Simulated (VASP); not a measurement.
# Settings for CrCuO₂: spin and orbital moments with spin-orbit coupling

CrCuO₂, R-3m (no. 166), 8 atoms in the cell. LDA, DFT+U, spin-orbit coupling; PAW potentials Cu, Cr_pv, O (LDA set). VASP 6.6.1.

Wanted: orbital moments along the spin within 0.02 muB; sizes of the spin moments within 0.02 muB.

U: 5 eV on Cu d, 4 eV on Cr d; LDAUTYPE: 2.

POSCAR:
```
CrCuO2
1.0
   -2.9734000000      0.0000000000      0.0000000000
    0.0000000000     -5.1500798712      0.0000000000
    1.4867000000      0.8583466452      5.7000000000
Cu Cr O
2 2 4
Direct
    0.5000000000      0.5000000000      0.0000000000
    0.0000000000      0.0000000000      0.0000000000
    0.2500000000      0.7500000000      0.5000000000
    0.7500000000      0.2500000000      0.5000000000
    0.8381200000      0.9460400000      0.6762400000
    0.3381200000      0.4460400000      0.6762400000
    0.6618800000      0.5539600000      0.3237600000
    0.1618800000      0.0539600000      0.3237600000
```

The series start from Symmetry (ISYM): -1; Electronic algorithm: All; Density mixing: linear for magnets; LMAXMIX: 4; Cutoff (eV): 430; k-point spacing (1/Å): 0.45; Smearing width (eV): 0.05. Each series keeps the choices made before it, and each single choice may use up half of a tolerance.

## Symmetry (ISYM)

| Symmetry (ISYM) | Orbital moments along the spin, largest deviation (muB) | Sizes of the spin moments, largest deviation (muB) | SCF iterations | Time (s) |
|---|---|---|---|---|
| -1 | 0.000 | 0.000 | 33 | 202 |
| 2 | 0.000 | 0.000 | 32 | 91 |

Chosen: 2, the fastest of those that stay within half of the tolerance.

## Electronic algorithm

| Electronic algorithm | Orbital moments along the spin, largest deviation (muB) | Sizes of the spin moments, largest deviation (muB) | SCF iterations | Time (s) |
|---|---|---|---|---|
| All | 0.000 | 0.000 | 32 | 91 |
| Normal | 0.001 | 0.000 | 20 | 67 |
| Fast | 0.000 | 0.000 | 33 | 134 |

Chosen: All; no other choice that stays within half of the tolerance saves 30 % of the time.

## Cutoff (eV)

| Cutoff (eV) | Orbital moments along the spin, largest deviation (muB) | Sizes of the spin moments, largest deviation (muB) | SCF iterations | Time (s) |
|---|---|---|---|---|
| 300 | 0.001 | 0.005 | 34 | 74 |
| 360 | 0.001 | 0.002 | 32 | 75 |
| 430 | 0.001 | 0.000 | 32 | 91 |
| 520 | 0.000 | 0.000 | 30 | 121 |
| 600 (reference) | 0.000 | 0.000 | 31 | 137 |

Chosen: 300, the loosest value from which every tighter one stays within half of the tolerance.

## k-point spacing (1/Å)

| k-point spacing (1/Å) | Orbital moments along the spin, largest deviation (muB) | Sizes of the spin moments, largest deviation (muB) | SCF iterations |
|---|---|---|---|
| 0.6 | 0.000 | 0.001 | 34 |
| 0.45 | 0.000 | 0.000 | 34 |
| 0.33 | 0.000 | 0.000 | 33 |
| 0.25 (reference) | 0.000 | 0.000 | 32 |

Chosen: 0.6.

## Smearing width (eV)

| Smearing width (eV) | Orbital moments along the spin, largest deviation (muB) | Sizes of the spin moments, largest deviation (muB) | SCF iterations |
|---|---|---|---|
| 0.2 | 0.000 | 0.000 | 39 |
| 0.1 | 0.000 | 0.000 | 32 |
| 0.05 | 0.000 | 0.000 | 34 |
| 0.02 (reference) | 0.000 | 0.000 | 34 |

Chosen: 0.2.

## All choices together

| Input | Orbital moments along the spin, largest deviation (muB) | Sizes of the spin moments, largest deviation (muB) |
|---|---|---|
| chosen settings | 0.001 | 0.004 |
| reference settings throughout | 0.000 | 0.000 |

The tolerance is met.

Values of the reference run: Orbital moments along the spin: 0, 0, -0.04, -0.04, 0, 0, 0, 0 μB; Sizes of the spin moments: 0, 0, 2.916, 2.916, 0.013, 0.013, 0.013, 0.013 μB.

## The input

INCAR:
```
PREC     = Accurate       # precision mode
ENCUT    = 300            # plane-wave cutoff, eV
EDIFF    = 1E-7           # SCF threshold, eV
NELM     = 200            # most SCF steps
ALGO     = All            # electronic algorithm
ISMEAR   = 0              # smearing method
SIGMA    = 0.2            # smearing width, eV
LREAL    = F              # projectors in reciprocal space
LASPH    = T              # aspherical terms in the spheres
LMAXMIX  = 4              # l up to which the mixer works
LORBIT   = 11             # projections on sites
LWAVE    = F              # write WAVECAR
LCHARG   = F              # write CHGCAR
GGA      = CA             # functional
VOSKOWN  = 1            
GGA_COMPAT= F            
ISYM     = 2            
LSORBIT  = T              # spin-orbit coupling
LORBMOM  = T            
MAGMOM   = 0 0 0 0 0 0 4 0 0 -4 0 0 0 0 0 0 0 0 0 0 0 0 0 0 # initial moments
NBANDS   = 98             # bands
AMIX     = 0.2          
BMIX     = 1E-4         
AMIX_MAG = 0.8          
BMIX_MAG = 1E-4         
LDAU     = T              # DFT+U
LDAUTYPE = 2            
LDAUL    = 2 2 -1         # shell
LDAUU    = 5 4 0          # U, eV
LDAUJ    = 0 0 0        
LDAUPRINT= 1             
```

KPOINTS:
```
Automatic mesh
0
Gamma
  4 3 2
  0 0 0
```

Commands:
```
cat potpaw_LDA.64/Cu/POTCAR potpaw_LDA.64/Cr_pv/POTCAR potpaw_LDA.64/O/POTCAR > POTCAR
mpirun -np 4 vasp_ncl > vasp.out
```

The chosen input took VASP 6.6.1 102 s on 4 cores (Intel Xeon Platinum 8488C (Sapphire Rapids)), a shared host.

## An input that fails: spin-orbit coupling asked of the collinear program

What the run shows: ERROR: Noncollinear calculations require that VASP is compiled without the flag -DNGXhalf and-DNGZhalf. You probably tried to run a noncollinear calculation (LNONCOLLINEAR=T) with the executable vasp_std. Use vasp_ncl ….

Changes against the starting input:
```
- NELM = 200
+ NELM = 60
- vasp_ncl
+ vasp_std
```
